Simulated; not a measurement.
# SnIr: energies, forces and stress near the listed structure

A set of self-consistent runs on SnIr under moves of single atoms, random distortions, swapped elements, distortions that keep the symmetry, to map its energy surface near the listed cell.

Program: an electronic-structure code. Level of theory: DFT PBE, scalar-relativistic, plane waves, PAW. These are calculated values, not measurements.

1 further run of the same task is left out (set aside as unsound or not needed).

### Step 1. The system as given

It takes space group P6_3/mmc (No. 194, hexagonal). The conventional cell has a = 3.980 Å, b = 3.980 Å, c = 5.630 Å, α = 90.00°, β = 90.00°, γ = 120.00°. Around Sn (site symmetry -6m2) lie 6 Ir at 2.69 Å. Ir (site symmetry -3m) is surrounded by 6 Sn at 2.69 Å and 2 Ir at 2.81 Å.

Coordinates:

```
Sn Ir
1.0
     3.98000    0.00000    0.00000
    -1.99000    3.44678    0.00000
     0.00000    0.00000    5.63000
Sn Ir
2 2
Direct
  0.33333 0.66667 0.25000
  0.66667 0.33333 0.75000
  0.00000 0.00000 0.00000
  0.00000 0.00000 0.50000
```

The structure comes from the Crystallography Open Database.

### Step 2. Substitution of an element, cell strained: Ir → Pt, first probe

The change: Pt takes all sites of Ir, and lengths are scaled by 0.989 as a first guess of the size; strain xx, yy, zz, yz, xz, xy = +1.6, +1.6, +1.6, +0.0, +0.0, +0.0 %.

The input, input.yaml:

```yaml
crystal:
  lattice:
    - [3.9994094097, 0.0, 0.0]
    - [-1.9997047048, 3.4635901489, 0.0]
    - [0.0, 0.0, 5.6574567057]
  atoms:
    - { symbol: Sn, position: [0.3333333333, 0.6666666667, 0.25] }
    - { symbol: Sn, position: [0.6666666667, 0.3333333333, 0.75] }
    - { symbol: Pt, position: [0.0, 0.0, 0.0] }
    - { symbol: Pt, position: [0.0, 0.0, 0.5] }
basis:
  ecutwfc: 420
kpoints:
  mp_grid: { grid: [6, 6, 4] }
hamiltonian:
  xc: pbe
scf:
  occupations: { method: gaussian, width: 0.1 }
output:
  forces: true
  stress: true
  eigenvalues: true
```

Output, shortened:

```text
Warning: RAYON_NUM_THREADS=1 ignored (pool sized by the plan → 1); use --threads N
[...]
Pseudopotentials: kind: paw
Pseudopotential: Sn, paw, valence charge 14, recommended cutoff 420 eV (normal), Sn.paw
Pseudopotential: Pt, paw, valence charge 18, recommended cutoff 420 eV (normal), Pt.paw
Functional definition: PBE
[...]
Crystal: 4 atoms, lattice volume = 78.369 Å³
Basis set: ecut = 420 eV, 1543 PW (Γ), exchange–correlation on 54×54×80 points (8 copies of the dense FFT grid, shifted against one another)
Bands: 39, of which v1, the nominal top of the filled ones, is band 32 counted from 1 (31 counted from 0)
Symmetry: 24 space group operations
Space group: P63/mmc (ITA 194), of the structure as read, at distance tolerance 4.3e-5 Å
k-points: 21 of 144
[...]
SCF iter   1: F=—  HF=-37096.446181 eV  |F-HF|=—  |Δ(HF+E_count)|=         —  Δρ=2.64e-3  dr2=3.35e-3  ethr=1.77e-3  ⟨swp⟩=7.0  Hψ=3358  notcnv=0
[...]
SCF iter   6: F=-37096.446651 eV  HF=-37096.446651 eV  |F-HF|=2.39e-8  |Δ(HF+E_count)|=   1.83e-7  Δρ=8.22e-6  dr2=6.03e-8  ethr=1.56e-10  ⟨swp⟩=9.1  Hψ=3817  notcnv=0
[...]
SCF converged after 6 iterations
Free energy (F): -37096.446651 eV
[...]
E sigma→0 (E₀):  -37096.439522 eV
Entropy (-TS):   -0.014257 eV (-3.564 meV/atom)
Fermi energy:    16.798572 eV
[...]
--- Forces (eV/Å), atoms counted from 1 ---
  atom   1  Sn     0.00000000     0.00000000     0.00000000
  atom   2  Sn    -0.00000000    -0.00000000    -0.00000000
  atom   3  Pt    -0.00000000     0.00000000     0.00000000
  atom   4  Pt    -0.00000000     0.00000000     0.00000000
[...]
--- Stress (GPa, compression-positive) ---
       11.821241      -0.000000       0.000000
       -0.000000      11.821241       0.000000
        0.000000       0.000000       3.058556
  P = ⅓ Tr σ = 8.9003 GPa (89.003 kbar)
--- Band table (eV; the first three rows and the last of 21) ---
[...]
```

Wall time 1.6 s (1 thread of an x86-64 CPU, shared host); peak memory 0.42 GiB.

### Step 3. Substitution of an element, cell strained: Ir → Pt

input.yaml: that of step 2 with these lines changed.

```diff
@@ -13,3 +13,3 @@
 kpoints:
-  mp_grid: { grid: [6, 6, 4] }
+  mp_grid: { grid: [12, 12, 8] }
 hamiltonian:
```

Output, shortened:

```text
Warning: RAYON_NUM_THREADS=1 ignored (pool sized by the plan → 1); use --threads N
[...]
Pseudopotentials: kind: paw
Pseudopotential: Sn, paw, valence charge 14, recommended cutoff 420 eV (normal), Sn.paw
Pseudopotential: Pt, paw, valence charge 18, recommended cutoff 420 eV (normal), Pt.paw
Functional definition: PBE
[...]
Crystal: 4 atoms, lattice volume = 78.369 Å³
Basis set: ecut = 420 eV, 1543 PW (Γ), exchange–correlation on 54×54×80 points (8 copies of the dense FFT grid, shifted against one another)
Bands: 39, of which v1, the nominal top of the filled ones, is band 32 counted from 1 (31 counted from 0)
Symmetry: 24 space group operations
Space group: P63/mmc (ITA 194), of the structure as read, at distance tolerance 4.3e-5 Å
k-points: 95 of 1152
[...]
SCF iter   1: F=—  HF=-37096.467300 eV  |F-HF|=—  |Δ(HF+E_count)|=         —  Δρ=3.34e-3  dr2=4.22e-3  ethr=1.77e-3  ⟨swp⟩=6.8  Hψ=14987  notcnv=0  defer=6
[...]
SCF iter   6: F=-37096.467344 eV  HF=-37096.467344 eV  |F-HF|=2.28e-8  |Δ(HF+E_count)|=   1.93e-7  Δρ=8.67e-6  dr2=8.11e-8  ethr=1.56e-10  ⟨swp⟩=9.1  Hψ=16937  notcnv=0
[...]
SCF converged after 6 iterations
Free energy (F): -37096.467344 eV
[...]
E sigma→0 (E₀):  -37096.462851 eV
Entropy (-TS):   -0.008985 eV (-2.246 meV/atom)
Fermi energy:    16.789075 eV
[...]
--- Forces (eV/Å), atoms counted from 1 ---
  atom   1  Sn     0.00000000     0.00000000     0.00000000
  atom   2  Sn    -0.00000000    -0.00000000    -0.00000000
  atom   3  Pt    -0.00000000    -0.00000000     0.00000000
  atom   4  Pt    -0.00000000    -0.00000000     0.00000000
[...]
--- Stress (GPa, compression-positive) ---
       12.090036      -0.000000       0.000000
       -0.000000      12.090036      -0.000000
        0.000000      -0.000000       2.670024
  P = ⅓ Tr σ = 8.9500 GPa (89.500 kbar)
--- Band table (eV; the first three rows and the last of 95) ---
[...]
```

Run time: 6.8 s. Hardware: 1 thread of an x86-64 CPU, shared host; peak memory 0.54 GiB.

### Step 4. A change within the space group

What differs from the listed cell: strain xx, yy, zz, yz, xz, xy = +2.3, +2.3, +0.8, +0.0, +0.0, +0.0 %.

The input, input.yaml:

```yaml
crystal:
  lattice:
    - [4.0729325094, 0.0, 0.0]
    - [-2.0364662547, 3.5272630211, 0.0]
    - [0.0, 0.0, 5.6770105]
  atoms:
    - { symbol: Sn, position: [0.3333333333, 0.6666666667, 0.25] }
    - { symbol: Sn, position: [0.6666666667, 0.3333333333, 0.75] }
    - { symbol: Ir, position: [0.0, 0.0, 0.0] }
    - { symbol: Ir, position: [0.0, 0.0, 0.5] }
basis:
  ecutwfc: 420
kpoints:
  mp_grid: { grid: [12, 12, 8] }
hamiltonian:
  xc: pbe
scf:
  occupations: { method: gaussian, width: 0.1 }
output:
  forces: true
  stress: true
  eigenvalues: true
  populations: true
```

Output, shortened:

```text
Warning: RAYON_NUM_THREADS=1 ignored (pool sized by the plan → 1); use --threads N
[...]
Pseudopotentials: kind: paw
Pseudopotential: Sn, paw, valence charge 14, recommended cutoff 420 eV (normal), Sn.paw
Pseudopotential: Ir, paw, valence charge 17, recommended cutoff 420 eV (normal), Ir.paw
Functional definition: PBE
[...]
Crystal: 4 atoms, lattice volume = 81.558 Å³
Basis set: ecut = 420 eV, 1603 PW (Γ), exchange–correlation on 60×60×80 points (8 copies of the dense FFT grid, shifted against one another)
Bands: 38, of which v1, the nominal top of the filled ones, is band 31 counted from 1 (30 counted from 0)
Symmetry: 24 space group operations
Space group: P63/mmc (ITA 194), of the structure as read, at distance tolerance 4.3e-5 Å
k-points: 95 of 1152
[...]
SCF iter   1: F=—  HF=-35919.832894 eV  |F-HF|=—  |Δ(HF+E_count)|=         —  Δρ=2.47e-3  dr2=1.88e-3  ethr=1.77e-3  ⟨swp⟩=6.3  Hψ=14325  notcnv=0  defer=9
[...]
SCF converged after 6 iterations
Free energy (F): -35919.833910 eV
[...]
E sigma→0 (E₀):  -35919.829621 eV
Entropy (-TS):   -0.008579 eV (-2.145 meV/atom)
Fermi energy:    15.351272 eV
[...]
--- Forces (eV/Å), atoms counted from 1 ---
  atom   1  Sn     0.00000000    -0.00000000     0.00000000
  atom   2  Sn    -0.00000000     0.00000000     0.00000000
  atom   3  Ir    -0.00000000     0.00000000    -0.00000000
  atom   4  Ir     0.00000000     0.00000000     0.00000000
[...]
--- Stress (GPa, compression-positive) ---
       -3.377768      -0.000000       0.000000
        0.000000      -3.377768       0.000000
        0.000000       0.000000      -3.082526
  P = ⅓ Tr σ = -3.2794 GPa (-32.794 kbar)
--- Band table (eV; the first three rows and the last of 95) ---
[...]
--- Löwdin populations: 4 sites ---
  site symbol       q [e]
     0     Sn     13.9454
     1     Sn     13.9454
     2     Ir     16.9040
     3     Ir     16.9040
  spilling = 0.004858 (of n_electrons = 62.000000)
```

Wall time 7.4 s (1 thread of an x86-64 CPU, shared host); peak memory 0.54 GiB.

Site by site:

```csv
atom,Löwdin electrons
Sn1,13.95
Sn2,13.95
Ir3,16.90
Ir4,16.90
```

The Löwdin counts miss 0.30 of the 62 electrons, which the atomic orbitals do not span, so they are no charges.

### Step 5. Random moves and strain, cell strained

Against the listed cell: strain xx, yy, zz, yz, xz, xy = -2.8, -2.6, -1.9, -0.1, -0.1, -0.3 %; atoms moved by 0.10 Å root mean square, at most 0.11 Å.

The input, input.yaml:

```yaml
crystal:
  lattice:
    - [3.868917734, -0.0123379985, -0.0047361994]
    - [-1.9451438871, 3.3643329596, -0.0017335693]
    - [-0.0066997, -0.0066997, 5.5212847]
  atoms:
    - { symbol: Sn, position: [0.3350585813, 0.6841322398, 0.2390195382] }
    - { symbol: Sn, position: [0.6776989461, 0.331508442, 0.7615150977] }
    - { symbol: Ir, position: [0.0059230405, -0.0186463851, 0.0128436945] }
    - { symbol: Ir, position: [-0.0186805679, 0.0030057033, 0.4866216696] }
basis:
  ecutwfc: 420
kpoints:
  mp_grid: { grid: [12, 12, 8] }
hamiltonian:
  xc: pbe
scf:
  occupations: { method: gaussian, width: 0.1 }
output:
  forces: true
  stress: true
  eigenvalues: true
```

Output, shortened:

```text
Warning: RAYON_NUM_THREADS=1 ignored (pool sized by the plan → 1); use --threads N
[...]
Pseudopotentials: kind: paw
Pseudopotential: Sn, paw, valence charge 14, recommended cutoff 420 eV (normal), Sn.paw
Pseudopotential: Ir, paw, valence charge 17, recommended cutoff 420 eV (normal), Ir.paw
Functional definition: PBE
[...]
Crystal: 4 atoms, lattice volume = 71.734 Å³
Basis set: ecut = 420 eV, 1443 PW (Γ), exchange–correlation on 54×54×80 points (8 copies of the dense FFT grid, shifted against one another)
Bands: 38, of which v1, the nominal top of the filled ones, is band 31 counted from 1 (30 counted from 0)
Symmetry: 1 space group operations
Space group: P1 (ITA 1), of the structure as read, at distance tolerance 4.2e-5 Å
k-points: 580 of 1152 (time reversal used)
[...]
SCF iter   7: F=-35919.018345 eV  HF=-35919.018345 eV  |F-HF|=4.18e-9  |Δ(HF+E_count)|=   4.10e-8  Δρ=2.78e-6  dr2=8.91e-9  ethr=1.61e-10  ⟨swp⟩=9.1  Hψ=89349  notcnv=0
[...]
SCF converged after 7 iterations
Free energy (F): -35919.018345 eV
[...]
E sigma→0 (E₀):  -35919.013982 eV
Entropy (-TS):   -0.008725 eV (-2.181 meV/atom)
Fermi energy:    18.207775 eV
[...]
--- Forces (eV/Å), atoms counted from 1 ---
  atom   1  Sn     0.65390367    -1.44902668     1.27473150
  atom   2  Sn    -0.49148093    -0.09861455    -0.94992251
  atom   3  Ir    -1.04039500     1.34336177    -2.18045274
  atom   4  Ir     0.87797338     0.20428645     1.85564459
[...]
--- Stress (GPa, compression-positive) ---
       27.239536      -2.484662       2.272758
       -2.484662      19.862098       0.027006
        2.272758       0.027006      24.557250
  P = ⅓ Tr σ = 23.8863 GPa (238.863 kbar)
--- Band table (eV; the first three rows and the last of 580) ---
[...]
```

It took 61 s on 1 thread of an x86-64 CPU, shared host; peak memory 1.3 GiB.

### Step 6. A single atom displaced

The change: atom 1 (Sn) moved by 0.09 Å.

The input, input.yaml:

```yaml
crystal:
  lattice:
    - [3.9799995206, 0.0, 0.0]
    - [-1.9899997603, 3.4467806919, 0.0]
    - [0.0, 0.0, 5.63]
  atoms:
    - { symbol: Sn, position: [0.3538178545, 0.6903844507, 0.2472557726] }
    - { symbol: Sn, position: [0.6666666667, 0.3333333333, 0.75] }
    - { symbol: Ir, position: [0.0, 0.0, 0.0] }
    - { symbol: Ir, position: [0.0, 0.0, 0.5] }
basis:
  ecutwfc: 420
kpoints:
  mp_grid: { grid: [12, 12, 8] }
hamiltonian:
  xc: pbe
scf:
  occupations: { method: gaussian, width: 0.1 }
output:
  forces: true
  stress: true
  eigenvalues: true
  populations: true
```

Output, shortened:

```text
Warning: RAYON_NUM_THREADS=1 ignored (pool sized by the plan → 1); use --threads N
[...]
Pseudopotentials: kind: paw
Pseudopotential: Sn, paw, valence charge 14, recommended cutoff 420 eV (normal), Sn.paw
Pseudopotential: Ir, paw, valence charge 17, recommended cutoff 420 eV (normal), Ir.paw
Functional definition: PBE
[...]
Crystal: 4 atoms, lattice volume = 77.233 Å³
Basis set: ecut = 420 eV, 1531 PW (Γ), exchange–correlation on 54×54×80 points (8 copies of the dense FFT grid, shifted against one another)
Bands: 38, of which v1, the nominal top of the filled ones, is band 31 counted from 1 (30 counted from 0)
Symmetry: 1 space group operations
Space group: P1 (ITA 1), of the structure as read, at distance tolerance 4.3e-5 Å
k-points: 580 of 1152 (time reversal used)
[...]
SCF converged after 6 iterations
Free energy (F): -35919.775141 eV
[...]
E sigma→0 (E₀):  -35919.771240 eV
Entropy (-TS):   -0.007801 eV (-1.950 meV/atom)
Fermi energy:    16.508900 eV
[...]
--- Forces (eV/Å), atoms counted from 1 ---
  atom   1  Sn    -0.43105192    -0.75754014     0.15208241
  atom   2  Sn     0.05523374     0.12604986    -0.06147011
  atom   3  Ir     0.19718812     0.33221503    -0.09805646
  atom   4  Ir     0.17863076     0.29927616     0.00744389
[...]
--- Stress (GPa, compression-positive) ---
        7.501905       0.946629      -0.045082
        0.946629       3.541336      -0.083877
       -0.045082      -0.083878       5.302861
  P = ⅓ Tr σ = 5.4487 GPa (54.487 kbar)
--- Band table (eV; the first three rows and the last of 580) ---
[...]
--- Löwdin populations: 4 sites ---
  site symbol       q [e]
     0     Sn     13.9316
     1     Sn     13.9330
     2     Ir     16.9175
     3     Ir     16.9153
  spilling = 0.004881 (of n_electrons = 62.000000)
```

It took 75 s on 1 thread of an x86-64 CPU, shared host; peak memory 1.1 GiB.

By site:

```csv
atom,Löwdin electrons
Sn1,13.93
Sn2,13.93
Ir3,16.92
Ir4,16.92
```

The Löwdin counts miss 0.30 of the 62 electrons, which the atomic orbitals do not span, so they are no charges.

Sizes of the forces (eV/Å): Sn1 0.88, Sn2 0.15, Ir3 0.40, Ir4 0.35.

### Step 7. Summary of results

| step | case | energy (meV/atom) | pressure (GPa) | largest force (eV/Å) | gap on the mesh (eV) |
| --- | --- | --- | --- | --- | --- |
| 3 | substitution of an element, cell strained: Ir → Pt | n/a | 9.0 | 0.00 | 0.00 |
| 4 | a change within the space group | +0.0 | -3.3 | 0.00 | 0.00 |
| 5 | random moves and strain, cell strained | +203.9 | 23.9 | 2.76 | 0.00 |
| 6 | a single atom displaced | +14.6 | 5.4 | 0.88 | 0.00 |

Energies are counted from step 4, with the smearing taken to zero. Other atoms or functionals have another zero of energy (n/a). A gap of 0.00 means none on the mesh at this level.

**Reading.** Among the distorted cells of the listed formula and level the largest force, 2.76 eV/Å, acts on Ir3 in step 5. The distorted cells of the listed formula and level show no gap on the mesh. The runs treat Ir, Pt without spin-orbit coupling.
